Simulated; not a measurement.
## Property card for LiPt

Theory: DFT PBE, scalar-relativistic, plane waves, PAW.

Settings: cutoff 420 eV, Γ-centred mesh 18×18×10 on the computed 2-atom cell, Gaussian smearing of 0.10 eV; no spin polarisation.

The structure is relaxed at this level of theory with its symmetry kept. Whether it is the stable form of this composition wasn't checked.

```cif
data_structure
_symmetry_space_group_name_H-M 'P-6m2'
_symmetry_Int_Tables_number 187
_cell_length_a 2.7600
_cell_length_b 2.7600
_cell_length_c 4.2287
_cell_angle_alpha 90.000
_cell_angle_beta 90.000
_cell_angle_gamma 120.000
_cell_volume 27.90
loop_
_atom_site_label
_atom_site_type_symbol
_atom_site_symmetry_multiplicity
_atom_site_Wyckoff_symbol
_atom_site_fract_x
_atom_site_fract_y
_atom_site_fract_z
_atom_site_occupancy
Li1 Li 1 b 0.00000 0.00000 0.50000 1
Pt1 Pt 1 e 0.66667 0.33333 0.00000 1
```

- Space group: P-6m2 (No. 187)
- Volume per atom: 13.95 Å³
- Formation energy from the elements' standard states (uncorrected): -0.609 eV/atom
- Kohn–Sham band gap: none (metal)
- Density of states at the Fermi level: 0.62 states/eV per cell
- Löwdin character within 0.5 eV of the Fermi level: Pt 5d 64 %, Li 2s 20 %, Pt 6s 8 %, unprojected 8 %
- Bulk modulus: 108 GPa
- Its pressure derivative: 4.3
- Bader charges (e): Li (1 in the cell) 0.84, Pt (1 in the cell) -0.84

Spin-orbit coupling is left out, which matters for the bands of heavy elements.

Timing: 11 of the runs behind this took 3.3 to 46 s of wall time each (median 37 s), on one thread of Arm Neoverse V1 (where recorded). Among them: PBE fixed-volume relaxation (7 runs), 34 to 44 s each; PBE single point, 42 s; PBE cell relaxation, 46 s. Each time covers all that its run computed. Some hosts were shared with other jobs. The program was a development build.
